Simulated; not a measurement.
The cell is COD entry 1527353, as deposited and not checked against the literature; nothing was relaxed.

An input for BaSi$_{2}$ and the output that it gave: DFT, PBE, all-electron LAPW, scalar-relativistic.

```yaml
crystal:
  lattice:
    - [4.0469979176, 0.0, 0.0]
    - [-2.0234989588, 3.5048030057, 0.0]
    - [0.0, 0.0, 5.33]
  atoms:
    - { symbol: Ba, position: [0.0, 0.0, 0.0] }
    - { symbol: Si, position: [0.3333333333, 0.6666666667, 0.432] }
    - { symbol: Si, position: [0.6666666667, 0.3333333333, 0.568] }
kpoints:
  mp_grid: { grid: [12, 12, 8] }
  band_path:
    path:
      - [0.0, 0.0, 0.0]
      - [0.5, 0.0, 0.0]
      - [0.3333333333, 0.3333333333, 0.0]
      - [0.0, 0.0, 0.0]
      - [0.0, 0.0, 0.5]
      - [0.5, 0.0, 0.5]
      - [0.3333333333, 0.3333333333, 0.5]
      - [0.0, 0.0, 0.5]
      - [0.5, 0.0, 0.5]
    npoints: 8
scf:
  occupations: { method: fermi_dirac, width: 0.08 }
hamiltonian:
  xc: pbe
  pseudopotentials: { kind: all_electron, lapw: { basis_error: 0.001 } }
output:
  forces: true
  stress: true
  eigenvalues: true
  populations: true
  dos: { projected: true, de: 0.2, e_range: [-14, 8] }
```

The log:

```
Ba: projections on atomic orbitals take those of the free atom 1s2 2s2 2p6 3s2 3p6 3d10 4s2 4p6 4d10 5s2 5p6 6s2, of charge +0.00 (hamiltonian.pseudopotentials.projection_atoms)
Si: projections on atomic orbitals take those of the free atom 1s2 2s2 2p6 3s2 3p2, of charge +0.00 (hamiltonian.pseudopotentials.projection_atoms)
LAPW: plane waves up to 7.131 Å⁻¹, error target 1.0e-3 eV per atom; small_component_spin mean_spin; Si in spheres of 1.223 Å, 12 of its electrons in bands, Dirac shells []; Ba in spheres of 1.461 Å, 28 of its electrons in bands, Dirac shells []
Engine: dft
Pseudopotentials: kind: all_electron
Pseudopotential: Ba, LAPW, valence charge 28, Koelling and Harmon's equation, gaussian nucleus
Pseudopotential: Si, LAPW, valence charge 12, Koelling and Harmon's equation, gaussian nucleus
Functional definition: PBE
  parameter kappa = 0.804
  parameter beta = 0.06672455060314922
  exchange = pbe_x(kappa = kappa, mu = beta*pi^2/3)
  correlation = pbe_c(beta = beta)
Crystal: 3 atoms, lattice volume = 75.600 Å³
Basis set: ecut = 193.72022699294894 eV, 451 PW (Γ), exchange–correlation at level 2
Bands: 32, of which v1, the nominal top of the filled ones, is band 26 counted from 1 (25 counted from 0)
Symmetry: 12 space group operations
Space group: P-3m1 (ITA 164), of the structure as read, at distance tolerance 4.2e-5 Å
k-points: 131 of 1152
Non-local potential: Ba, projectors of the file, none
Non-local potential: Si, projectors of the file, none
Initial density: superposition of atomic densities (chi_scale 0.1, normalization cell, long waves kept (reshape's long-wave potential 0.01 eV rms))
Initial wavefunctions: plane waves of lowest kinetic energy (no species holds an atomic orbital)
Functional: x = pbe(κ = 0.804, μ = 0.2195149727645171), c = pbe(β = 0.06672455060314922)
iter 1 solved again at ethr=9.66e-4 eV; its pass at ethr=1.00e-1 eV (dr2=5.02e-1 eV) is discarded
SCF iter   1: F=—  HF=-237158.045147 eV  |F-HF|=—  |Δ(HF+E_count)|=         —  Δρ=2.25e-2  dr2=5.03e-1  ethr=9.66e-4  ⟨swp⟩=2.1  Hψ=28230  notcnv=0
preconditioner: auto → Kerker (q_TF=auto, 2.563 Å⁻¹)  [metal: Δε(μ)=0.003 eV  Ē_g=10.629 eV  σ=0.080 eV  W_gap=0.01  n_scr=22 (ndim 8)  ℏωp=17.1 eV  f_vac=0.000  D(μ)=0.77/eV (n_scr^D=2)]
SCF iter   2: F=—  HF=-237157.981141 eV  |F-HF|=—  |Δ(HF+E_count)|=   6.40e-2  Δρ=1.52e-2  dr2=2.57e-1  ethr=9.66e-4  ⟨swp⟩=2.0  Hψ=12899  notcnv=0
iter 3 solved again at ethr=3.74e-5 eV; its pass at ethr=4.93e-4 eV (dr2=1.94e-2 eV) is discarded
SCF iter   3: F=—  HF=-237157.935409 eV  |F-HF|=—  |Δ(HF+E_count)|=   4.57e-2  Δρ=3.51e-3  dr2=1.93e-2  ethr=3.74e-5  ⟨swp⟩=2.0  Hψ=21803  notcnv=0
SCF iter   4: F=—  HF=-237157.935008 eV  |F-HF|=—  |Δ(HF+E_count)|=         —  Δρ=1.05e-3  dr2=1.06e-3  ethr=3.72e-5  ⟨swp⟩=2.8  Hψ=12778  notcnv=0
the basis was enlarged: its passes take 317.5 KiB over the memory plan, 1 of 1 planned eigensolver slots
SCF iter   5: F=—  HF=-237157.934584 eV  |F-HF|=—  |Δ(HF+E_count)|=   4.24e-4  Δρ=5.30e-4  dr2=2.33e-4  ethr=2.04e-6  ⟨swp⟩=2.9  Hψ=12685  notcnv=0
SCF iter   6: F=—  HF=-237157.934718 eV  |F-HF|=—  |Δ(HF+E_count)|=   1.34e-4  Δρ=2.06e-4  dr2=4.30e-5  ethr=4.47e-7  ⟨swp⟩=3.0  Hψ=12983  notcnv=0
SCF iter   7: F=—  HF=-237157.934746 eV  |F-HF|=—  |Δ(HF+E_count)|=   2.83e-5  Δρ=4.55e-5  dr2=3.32e-6  ethr=8.26e-8  ⟨swp⟩=3.0  Hψ=13237  notcnv=0
SCF iter   8: F=—  HF=-237157.934746 eV  |F-HF|=—  |Δ(HF+E_count)|=   2.82e-7  Δρ=1.98e-5  dr2=8.84e-7  ethr=6.38e-9  ⟨swp⟩=3.0  Hψ=13215  notcnv=0
SCF iter   9: F=—  HF=-237157.934746 eV  |F-HF|=—  |Δ(HF+E_count)|=  7.86e-10  Δρ=7.31e-6  dr2=1.25e-7  ethr=1.70e-9  ⟨swp⟩=3.0  Hψ=12761  notcnv=0
SCF iter  10: F=-237157.934746 eV  HF=-237157.934746 eV  |F-HF|=2.59e-9  |Δ(HF+E_count)|=   2.22e-8  Δρ=2.39e-6  dr2=9.41e-9  ethr=2.41e-10  ⟨swp⟩=3.0  Hψ=12960  notcnv=0
SCF 1 converged in 10 iterations: F = -237157.934746 eV  dr2 = 9.41e-9
NSCF: frozen V_eff on 65 k-points
SCF converged after 10 iterations
Free energy (F): -237157.934746 eV
Harris-Foulkes:  -237157.934746 eV  (|F-HF|=2.59e-9)
Internal energy: -237157.916310 eV  (E = F + TS)
E sigma→0 (E₀):  -237157.925528 eV
Entropy (-TS):   -0.018436 eV (-6.145 meV/atom)
Fermi energy:    11.054193 eV
--- Per-component energies (eV) ---
  E_band       = -3582.304567
  E_kinetic    = 251706.961950
  E_xc         = -6530.832857
  E_electrostatic = -482334.045404  (all electrons and nuclei)
  E_smearing   = -0.018436  (= −TS)
  E_closure    = 0.000000  (closes the sum)
  E_atoms      = -237144.113836  (free atoms, spherical and without spin; not in F)
  Σ components = -237157.934746   (vs F -237157.934746, Δ=0.00e0)
  Basis errors (estimates in eV, not in F): energy 5.2e-4 per atom: plane waves 4.8e-4 (2.7e-4 summed), levels above the bands 3.9e-23, relativity 1.1e-8, radial functions 3.9e-5, core shells 5.5e-11; eigenvalues (radial functions only) 1.9e-5; not estimated: angular momenta, meshes, grids; target (lapw.basis_error) 1.0e-3; muffin-tin radii Si 1.223 Å, Ba 1.461 Å
--- Forces (eV/Å), atoms counted from 1 ---
  atom   1  Ba     0.00000000    -0.00000000     0.00000000
  atom   2  Si     0.00000000    -0.00000000     0.14066635
  atom   3  Si    -0.00000000     0.00000000    -0.14066635
  max |Σ_I F_I| component: 2.31e-18 eV/Å
--- Stress (GPa, compression-positive) ---
        0.956124       0.000000      -0.000000
        0.000000       0.956124      -0.000000
       -0.000000      -0.000000       0.696622
  P = ⅓ Tr σ = 0.8696 GPa (8.696 kbar)
--- Band table (eV; the first three rows and the last of 131) ---
  k-point 0: bands = ["-226.5198", "-163.6408", "-163.6408", "-163.6389", "-123.2222", "-123.2190", "-79.2743", "-79.2743", "-79.2628", "-79.2628", "-79.2402", "-79.2399", "-72.4238", "-72.4238", "-72.4221", "-72.4173", "-72.4173", "-16.7192", "-2.2362", "-1.5701", "-1.5701", "0.1326", "8.0624", "9.3285", "9.3285", "9.8800", "11.4371", "13.0793", "13.0793", "14.4551", "14.4551", "14.6158"]
  k-point 1: bands = ["-226.5198", "-163.6408", "-163.6408", "-163.6389", "-123.2222", "-123.2190", "-79.2743", "-79.2743", "-79.2628", "-79.2628", "-79.2402", "-79.2399", "-72.4238", "-72.4238", "-72.4221", "-72.4173", "-72.4173", "-16.7187", "-2.3189", "-1.5691", "-1.5691", "0.2870", "7.7139", "9.3563", "9.3563", "10.2152", "11.4686", "12.8248", "12.8248", "14.2641", "14.2641", "14.5207"]
  k-point 2: bands = ["-226.5198", "-163.6408", "-163.6408", "-163.6389", "-123.2222", "-123.2190", "-79.2743", "-79.2743", "-79.2628", "-79.2628", "-79.2402", "-79.2399", "-72.4238", "-72.4238", "-72.4221", "-72.4173", "-72.4173", "-16.7175", "-2.4906", "-1.5666", "-1.5666", "0.6458", "7.0744", "9.4278", "9.4278", "10.8505", "11.5714", "12.3965", "12.3965", "13.8401", "13.8401", "14.0972"]
  k-point 130: bands = ["-226.5198", "-163.6408", "-163.6408", "-163.6389", "-123.2206", "-123.2206", "-79.2754", "-79.2689", "-79.2689", "-79.2617", "-79.2398", "-79.2398", "-72.4238", "-72.4238", "-72.4220", "-72.4173", "-72.4173", "-16.6036", "-2.2506", "-2.2506", "-2.0571", "2.9539", "2.9539", "7.0758", "9.6393", "9.6393", "12.8925", "14.1461", "14.1461", "15.0807", "15.0807", "16.0192"]
--- Löwdin populations: 3 sites ---
  site symbol       q [e]
     0     Ba     54.3314
     1     Si     14.5825
     2     Si     14.5825
  spilling = 0.005996 (of n_electrons = 84.000000)
```

Timing: the run behind this (3 atoms in its input) took 51 s of wall time on one thread (processor not recorded). The program was a development build.
